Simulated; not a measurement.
**Sr$_{2}$BBrN$_{2}$: pressure against volume**

Sr$_{2}$BBrN$_{2}$, R-3m, a = 4.121 Å, c = 26.589 Å. The structure is a Materials Project entry; whether it is the stable form wasn't checked. The program: r2SCAN, PAW, 500 eV, Γ-centred 6×6×6 mesh on 6 atoms, Gaussian smearing 0.02 eV; no spin polarisation. Shape and atoms are relaxed at each volume; pressure is positive in compression.

```tsv
V (Å³/atom)	P (GPa)
20.426	?
21.078	1.60
21.730	0.00
22.382	-1.35
23.033	-2.48
```

Take V0 = 21.730 Å³/atom, fit the third-order Birch–Murnaghan form to the other rows, and predict the missing pressure.

With the Eulerian strain f = ½[(V0/V)^(2/3) − 1] and y = P/[3f(1 + 2f)^(5/2)], the form is the line y = B0 + 1.5 B0 (B0′ − 4) f. Rows (f, y): 0.01026, 49.4; -0.00976, 48.4; -0.01904, 47.8. Means f = -0.006180, y = 48.533; Σ(Δf)² = 0.0004485, ΣΔfΔy = 0.02416; the slope is their ratio. y = 48.87 + 53.86 f GPa, so B0 = 48.9 GPa and B0′ = 4 + 2 × (53.86)/(3 × 48.87) = 4.73. At V = 20.426, f = 0.02106, y = 50.00 and P = 3.50 GPa. The run gave 3.50 GPa, the same to the digits shown. The form still works here, 33 % of the fitted range beyond its end.

Cost: 5 runs of about 15 core-minutes in all, on AMD EPYC (Zen 3) (shared hosts).